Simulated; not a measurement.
**Point defect: Be on a Ga site in GaAs**

The calculation used DFT LDA, scalar-relativistic, plane waves, PAW. Settings: 420 eV cutoff, 3×3×3 k-mesh, Gaussian smearing of 0.02 eV, collinear spin in charge 0 alone.

Host crystal, relaxed:

```
CELL_PARAMETERS angstrom
0.00000 2.80169 2.80169
2.80169 0.00000 2.80169
2.80169 2.80169 0.00000
ATOMIC_POSITIONS crystal
Ga 0.00000 0.00000 0.00000
As 0.75000 0.75000 0.75000
```

Supercell of 32 atoms, rows in host cell vectors: 1 -3 1; -3 1 1; 1 1 -3. Atoms relax at the host's cell from a start displaced at random by 0.06 Å near the defect, so other minima may exist. The cell is small, so energies carry finite-size errors of tenths of an eV. The host's Kohn–Sham gap is 0.49 eV. Charged cells are corrected for image charges with the computed static dielectric tensor (mean 15.8) and aligned with the host's potential at far atoms (alignment terms reach 0.22 eV; the program doubts the alignment in some charges, where it is up to 0.22 eV). No band-filling term is added, and the Fermi level counts from the host's valence band top.

Starting moments were lost in some runs.

Defect: Be on a Ga site set at (0.000, 0.000, 0.000) of the host cell. Before relaxation its nearest neighbours are 4 As at 2.43 Å.

```json
{"charge": "0", "over the neutral state (eV)": "0.00", "moment (μB)": "0.00", "largest move (Å)": "0.17", "atoms near the site": "4 As at 2.26 Å"}
{"charge": "-1", "over the neutral state (eV)": "0.09", "moment (μB)": "0.00", "largest move (Å)": "0.17", "atoms near the site": "4 As at 2.26 Å"}
```

Among the charges computed the stable one is 0 at the valence band top, changing to -1 at 0.09 eV. In charge 0 the cell has partly filled bands: a level of the defect may be part filled, the carrier may sit in the host's bands, or levels may cross between the k points, so transitions that involve it are doubtful. Without the alignment that the program doubts, the level (0/-1) would lie at -0.12 eV, outside the gap, so these runs don't decide whether the defect changes charge there.

Cost: 3 runs of about 110 core-minutes in all, on Intel Xeon Processor @ 2.70GHz (shared hosts).